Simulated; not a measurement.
Crystal: SrCo2P2.

```
CELL_PARAMETERS angstrom
-1.89700 1.89700 5.80500
1.89700 -1.89700 5.80500
1.89700 1.89700 -5.80500
ATOMIC_POSITIONS crystal
Sr 0.00000 0.00000 0.00000
Co 0.25000 0.75000 0.50000
Co 0.75000 0.25000 0.50000
P 0.64750 0.64750 0.00000
P 0.35250 0.35250 0.00000
```

Base run:

* Program: an electronic-structure code
* Functional: RPBE
* Potentials or basis: built-in PAW
* Cutoff: 420 eV (not typed: the program's choice for these potentials)
* k mesh: 10 × 10 × 10
* Occupations: fermi-dirac, width 0.05 eV
* Spin: collinear spin, ferromagnetic start
* Starting moments: [0.0, 2.0, 2.0, 0.0, 0.0] μB

Its results: band gap on the k mesh none (metal or under the smearing width); pressure 0.8 GPa; net moment 0.71 μB per cell; site moments Sr +0.01; Co +0.36; P -0.00 μB; largest force 0.496 eV/Å.

**Question.** The run is repeated on the same cell with these changes: functional from RPBE to revPBE. What comes out?

**Answer.** Band gap on the k mesh none (metal or under the smearing width); pressure 0.0 GPa; net moment 0.71 μB per cell; site moments Sr +0.01; Co +0.36; P -0.00 μB; largest force 0.530 eV/Å.

Caveats: the PAW data sets come from PBE, with cores solved anew for the run's functional, which leaves a small shift of forces and pressure.

Wall time of the runs with 5 atoms in the input: revPBE band structure, 25 s; RPBE band structure, 36 s. They ran on 2 threads of Intel Xeon 6975P-C (Granite Rapids). Launch command: `dft run input.yaml --threads 2 --pin off --max-ram 5632MiB --backend cpu --events-out ev --progress --plain --runs-dir out`. This isn't a like-for-like benchmark. The hosts were shared, and the program was a development build.
